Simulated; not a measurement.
ScRu under strains and displacements

Level of theory: DFT PBE, scalar-relativistic, plane waves, PAW.

Cutoff 420 eV; k points 14×14×14 on the computed 2-atom cell (Γ-centred); Gaussian smearing, width 0.10 eV; no spin polarisation.

Reference cell:

```yaml
crystal:
  lattice:
    - [3.20300, 0.00000, 0.00000]
    - [0.00000, 3.20300, 0.00000]
    - [0.00000, 0.00000, 3.20300]
  atoms:
    - { symbol: Sc, position: [0.50000, 0.50000, 0.50000] }
    - { symbol: Ru, position: [0.00000, 0.00000, 0.00000] }
```

Each variant moves atoms of this cell by the vectors given, if any (Å), and then applies a symmetric strain (tensor components, Cartesian axes). The reference cell isn't relaxed at this level. Energies are per atom at zero smearing, counted from the lowest variant. Pressure is positive in compression.

1. strain (xx yy zz yz xz xy, %) 3.82 3.82 3.82 0.00 0.00 0.00
2. strain (xx yy zz yz xz xy, %) 2.14 2.14 2.14 0.00 0.00 0.00
3. strain (xx yy zz yz xz xy, %) 0.73 0.73 0.73 0.00 0.00 0.00
4. strain (xx yy zz yz xz xy, %) -2.00 -2.00 -2.00 0.00 0.00 0.00

```tsv
result	ΔE (meV/atom)	P (GPa)
A	74.1	-11.99
B	21.1	-7.12
C	33.1	11.03
D	0.0	-2.02
```

Task: Which variant gave which result?

Result: A is 1, B is 2, C is 4, D is 3. The pressure falls as the cell grows: from the smallest volume to the largest the variants are 4, 3, 2, 1.

Run times: 4 timed runs behind this (PBE single point; inputs of 2 atoms) took 6.7 to 8.2 s of wall time each, on one thread (processor not recorded). Launch command: `dft run input.yaml --threads 1 --pin off --max-ram 1331MiB --backend cpu --events-out ev --progress --plain --runs-dir out`. The program was a development build.
